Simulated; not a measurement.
**SbAs (R-3m)**

Method: DFT r2SCAN, scalar-relativistic, plane waves, PAW.

Cutoff 500 eV; k points 12×12×12 on the computed 2-atom cell (Γ-centred); Gaussian smearing, width 0.10 eV; no spin polarisation.

The structure is relaxed at this level of theory with its symmetry kept. Whether it is the stable form of this composition wasn't checked.

Symmetry: R-3m, No. 166, trigonal system. Conventional cell: a = 4.099 Å, b = 4.099 Å, c = 10.076 Å, α = 90.00°, β = 90.00°, γ = 120.00°. Around Sb (site symmetry -3m) lie 6 As at 2.90 Å. As (site symmetry -3m) is surrounded by 6 Sb at 2.90 Å.

```json
{
 "Volume per atom": "24.44 Å³",
 "Formation energy from the elements' standard states (uncorrected)": "+0.086 eV/atom",
 "Generalised Kohn–Sham band gap": "none (metal)",
 "Density of states at the Fermi level": "0.32 states/eV per cell",
 "Löwdin character within 0.5 eV of the Fermi level": "Sb 5p 56 %, As 4p 29 %",
 "Bulk modulus": "71 GPa",
 "Its pressure derivative": "4.6",
 "Bader charges (e)": "Sb (1 in the cell) 0.47, As (1 in the cell) -0.47"
}
```

Spin-orbit coupling is left out, which matters for the bands of heavy elements.

Timing: 8 of the runs behind this (inputs of 2 atoms) took 32 s to 2.3 min of wall time each (median 43 s), on one thread of Arm Neoverse V1 or Arm Neoverse V2 (where recorded). Some hosts were shared, so the times are rough. The program was a development build.
